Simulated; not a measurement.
# FeNi (P4/mmm): ferro- and antiferromagnetic starts

```
CELL_PARAMETERS angstrom
2.53300 0.00000 0.00000
0.00000 2.53300 0.00000
0.00000 0.00000 7.16400
ATOMIC_POSITIONS crystal
Fe 0.00000 0.00000 0.00000
Fe 0.00000 0.00000 0.50000
Ni 0.50000 0.50000 0.25000
Ni 0.50000 0.50000 0.75000
```

The geometry is a structure as deposited in COD, repeated to hold the magnetic orders, held fixed and not relaxed.

Settings: LDA, 14×14×5 k mesh, Fermi–Dirac smearing of 0.08 eV. PAW means the program on its default frozen-core files; LAPW is all-electron LAPW. Site moments are integrated in spheres about the atoms, whose radii differ between the methods. Start moments of the first PAW run (μB): Fe1 3, Fe2 3, Ni3 1.5, Ni4 1.5.

Energies count from the run that starts all moments parallel. Patterns list the atoms that start with 0.5 μB or more.

```json
{"start": "Fe1↑, Fe2↑, Ni3↑, Ni4↑", "ΔF PAW (meV/atom)": "0.0", "ΔF LAPW (meV/atom)": "0.0", "largest moment, PAW (μB)": "2.59", "M, PAW (μB/cell)": "6.43", "order at the end, PAW": "kept", "P, PAW (GPa)": "-19.5"}
{"start": "Fe1↑, Fe2↓, Ni3↑, Ni4↓", "ΔF PAW (meV/atom)": "+54.6", "ΔF LAPW (meV/atom)": "+54.4", "largest moment, PAW (μB)": "2.46", "M, PAW (μB/cell)": "0.00", "order at the end, PAW": "changed", "P, PAW (GPa)": "-21.0"}
{"start": "Fe1↑, Fe2↑, Ni3↓, Ni4↓", "ΔF PAW (meV/atom)": "0.0", "ΔF LAPW (meV/atom)": "0.0", "largest moment, PAW (μB)": "2.59", "M, PAW (μB/cell)": "6.43", "order at the end, PAW": "changed", "P, PAW (GPa)": "-19.5"}
{"start": "Fe1↑, Fe2↓, Ni3↑, Ni4↑", "ΔF PAW (meV/atom)": "+54.6", "ΔF LAPW (meV/atom)": "–", "largest moment, PAW (μB)": "2.46", "M, PAW (μB/cell)": "0.00", "order at the end, PAW": "changed", "P, PAW (GPa)": "-21.0"}
{"start": "Fe1↑, Fe2↑, Ni3↑, Ni4↓", "ΔF PAW (meV/atom)": "0.0", "ΔF LAPW (meV/atom)": "–", "largest moment, PAW (μB)": "2.59", "M, PAW (μB/cell)": "6.43", "order at the end, PAW": "changed", "P, PAW (GPa)": "-19.5"}
{"start": "no spin polarisation", "ΔF PAW (meV/atom)": "?", "ΔF LAPW (meV/atom)": "–", "largest moment, PAW (μB)": "0.00", "M, PAW (μB/cell)": "0.00", "order at the end, PAW": "–", "P, PAW (GPa)": "-32.2"}
```

Problem. Fill in "ΔF PAW (meV/atom)" for the row "no spin polarisation".

Solution. +235.3.

The lowest of these ends as follows. Site moments (μB): Fe1 2.59, Fe2 2.59, Ni3 0.67, Ni4 0.67. Cell moment 6.43 μB. Orders of other supercells weren't tried and can lie lower.

The start Fe1↑, Fe2↓, Ni3↑, Ni4↓ ends so. Site moments (μB): Fe1 2.46, Fe2 -2.46, Ni3 0.00, Ni4 0.00. Cell moment 0.00 μB.

The start Fe1↑, Fe2↑, Ni3↓, Ni4↓ ends so. Site moments (μB): Fe1 2.59, Fe2 2.59, Ni3 0.67, Ni4 0.67. Cell moment 6.43 μB.

The PAW files were made with PBE; the program remakes their cores once for the run's functional and then keeps them frozen. This cell lies far from its zero-pressure volume, so the numbers describe the cell as given rather than the relaxed compound. The runs typed with the search for lower states off end where their start leads. These are results for the start and cell typed. The real compound can order otherwise, in a larger cell, or not at all, since semilocal functionals at zero temperature often overstate magnetism.

Timing: 9 timed runs behind this (inputs of 4 atoms) took 4.5 s to 3.1 min of wall time each (median 27 s), on 2 threads of Arm Neoverse V2. Launch command: `dft run input.yaml --threads 2 --pin off --max-ram 6144MiB --backend cpu --events-out ev --progress --plain --runs-dir out`. The hosts were shared, so the times are rough. The program was a development build.
